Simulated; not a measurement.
Input for the program (plane-wave DFT), SrGe2Rh2:

```yaml
crystal:
  lattice:
    - [-2.0991827923, 2.0991827923, 5.4202056601]
    - [2.0991827923, -2.0991827923, 5.4202056601]
    - [2.0991827923, 2.0991827923, -5.4202056601]
  atoms:
    - { symbol: Sr, position: [0.0, 0.0, 0.0] }
    - { symbol: Ge, position: [0.63366937, 0.63366937, 0.0] }
    - { symbol: Ge, position: [0.36633063, 0.36633063, 0.0] }
    - { symbol: Rh, position: [0.25, 0.75, 0.5] }
    - { symbol: Rh, position: [0.75, 0.25, 0.5] }
basis:
  ecutwfc: "9 Ha"
kpoints:
  mp_grid: { grid: [6, 6, 6] }
hamiltonian:
  xc: pbe
scf:
  occupations: { method: methfessel_paxton }
output:
  forces: true
  stress: true
  eigenvalues: true
```

Command:

```bash
dft run input.yaml --threads 1 --pin off --max-ram 1331MiB --backend cpu --events-out ev --progress --plain --runs-dir out
```

From the log (HF is the Harris–Foulkes energy, dr2 the density residual in eV):

```text
Warning: basis.ecutwfc = 244.9024 eV is below the records' recommended 420 eV, and the density's cutoff is lower with it unless basis.ecutrho_ratio is high enough to keep the records' density cutoff: compare with a run at a higher cutoff
basis.fft_grid_basis auto: the FFT boxes are laid along the combinations [[1, 0, 1], [0, 1, 1], [0, 0, 1]] of the cell's own vectors, 4.198, 4.198 and 6.180 Å long. The dense box has 24×24×32 points. Along the cell's own vectors, as sized, it would have 32×32×32, 1.78 times as many. Of the 16 symmetry operations that the crystal satisfies within crystal.symmetry.tolerance (time reversal apart …
Pseudopotential: Sr, paw, valence charge 10, recommended cutoff 420 eV (normal)
Pseudopotential: Ge, paw, valence charge 14, recommended cutoff 420 eV (normal)
Pseudopotential: Rh, paw, valence charge 17, recommended cutoff 420 eV (normal)
Crystal: 5 atoms, lattice volume = 95.538 Å³
Basis set: ecut = 244.9024 eV, 809 PW (Γ), FFT grids on a1+a3, a2+a3, a3, exchange–correlation on 48×48×64 points (8 copies of the dense FFT grid, shifted against one another)
Bands: 44, of which v1, the nominal top of the filled ones, is band 36 counted from 1 (35 counted from 0)
Symmetry: 16 space group operations
Space group: I4/mmm (ITA 139), of the structure as read, at distance tolerance 4.6e-5 Å
k-points: 30 of 216
Initial density: superposition of atomic densities, corrected by the library's trained network
SCF iter   1: HF=-24937.467679 eV  Δρ=3.38e-2  dr2=5.60e-1
SCF iter   2: HF=-24937.025157 eV  S|Δr|=    0.00e0  Δρ=1.61e-2  dr2=1.19e-1
SCF iter   3: HF=-24937.005576 eV  S|Δr|=    0.00e0  Δρ=5.13e-3  dr2=1.22e-2
SCF iter   4: HF=-24937.002244 eV  S|Δr|=    0.00e0  Δρ=1.53e-3  dr2=1.88e-3
SCF iter   5: HF=-24937.001443 eV  S|Δr|=    0.00e0  Δρ=2.26e-4  dr2=7.62e-5
SCF iter   6: HF=-24937.001407 eV  S|Δr|=    0.00e0  Δρ=4.10e-5  dr2=5.16e-6
SCF iter   7: HF=-24937.001406 eV  S|Δr|=    0.00e0  Δρ=1.40e-5  dr2=5.37e-7
SCF iter   8: F=-24937.001406 eV  HF=-24937.001406 eV  S|Δr|=    0.00e0  Δρ=5.13e-6  dr2=4.81e-8
SCF 1 converged in 8 iterations: F = -24937.001406 eV  dr2 = 4.81e-8
SCF converged after 8 iterations
Stability not checked: this state was not tested for a lower state beside it, because cold or Methfessel-Paxton smearing, or corrected tetrahedra, fill the levels in a way that the test cannot read (fill_not_monotonic; see scf.lower_state_search)
Free energy (F): -24937.001406 eV
E sigma→0 (E₀):  -24937.001312 eV
Entropy (-TS):   -0.000376 eV (-0.075 meV/atom)
Fermi energy:    13.773366 eV
--- Forces (eV/Å), atoms counted from 1 ---
  atom   1  Sr     0.00000000     0.00000000     0.00000000
  atom   2  Ge     0.00000000    -0.00000000    -0.02506910
  atom   3  Ge     0.00000000    -0.00000000     0.02506910
  atom   4  Rh     0.00000000    -0.00000000     0.00000000
  atom   5  Rh     0.00000000    -0.00000000     0.00000000
--- Stress (GPa, compression-positive) ---
        0.926920       0.000000      -0.000000
        0.000000       0.926920       0.000000
        0.000000       0.000000       1.797008
  P = ⅓ Tr σ = 1.2169 GPa (12.169 kbar)
```

The inputs are trials, many of them unsound on purpose. Their numbers show the effect of the settings and aren't properties of the material.

Timing: of two timed runs behind this (PBE single point; inputs of 5 atoms), the shorter took 10 s of wall time and the longer 15 s, on one thread (processor not recorded). The program was a development build.
